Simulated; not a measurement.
Theory: DFT, PBE, PAW with the program's default frozen-core files, scalar-relativistic.

Fixed geometries (conventional cell, sites, source; prototypes and MP cells may be hypothetical) and settings:

GaP: P6_3mc, a = 3.88 Å, b = 3.88 Å, c = 6.40 Å, α = 90.00°, β = 90.00°, γ = 120.00°; Ga 2b (0.333 0.667 0.001), P 2b (0.333 0.667 0.375); wurtzite type, relaxed by us; 10×10×6 k mesh, smearing 0.08 eV, no spin
GaSb: P6_3mc, a = 4.38 Å, b = 4.38 Å, c = 7.22 Å, α = 90.00°, β = 90.00°, γ = 120.00°; Ga 2b (0.333 0.667 0.001), Sb 2b (0.333 0.667 0.375); wurtzite type, relaxed by us; 10×10×5 k mesh, smearing 0.05 eV, no spin
GaAs: P6_3mc, a = 4.05 Å, b = 4.05 Å, c = 6.67 Å, α = 90.00°, β = 90.00°, γ = 120.00°; Ga 2b (0.333 0.667 0.001), As 2b (0.333 0.667 0.375); wurtzite type, relaxed by us; 9×9×5 k mesh, smearing 0.05 eV, no spin
GaN: P6_3mc, a = 3.18 Å, b = 3.18 Å, c = 5.17 Å, α = 90.00°, β = 90.00°, γ = 120.00°; Ga 2b (0.333 0.667 0.000), N 2b (0.333 0.667 0.375); COD 1010168, reported, may be off; 9×9×5 k mesh, smearing 0.02 eV, no spin

Semilocal functionals give too small gaps and can close them; gaps under 0.4 eV may also close off the mesh.

No spin–orbit coupling, which matters for the heavy atoms here.

The table gives the Bader charge on Ga.

```json
{"compound": "GaP (P6_3mc)", "charge": "?", "gap": "1.29 eV"}
{"compound": "GaSb (P6_3mc)", "charge": "+0.33 e", "gap": "none"}
{"compound": "GaAs (P6_3mc)", "charge": "+0.68 e", "gap": "0.17 eV"}
{"compound": "GaN (P6_3mc)", "charge": "?", "gap": "1.96 eV"}
```

Problem. Fill in "charge" for the row "GaN (P6_3mc)".

Solution. +1.57 e.

Problem. Fill in "charge" for the row "GaP (P6_3mc)".

Solution. +0.85 e.

Run times: 4 timed runs behind this (inputs of 4 atoms) needed 39 to 88 s of wall time each, on one thread of Arm Neoverse V1 or Intel Xeon Platinum 8259CL (Skylake/Cascade Lake), where recorded. Launch command of the longest: `dft run input.yaml --threads 1 --pin off --max-ram 3072MiB --backend cpu --events-out ev --progress --plain --runs-dir out`. Some hosts were shared, and the program was a development build.
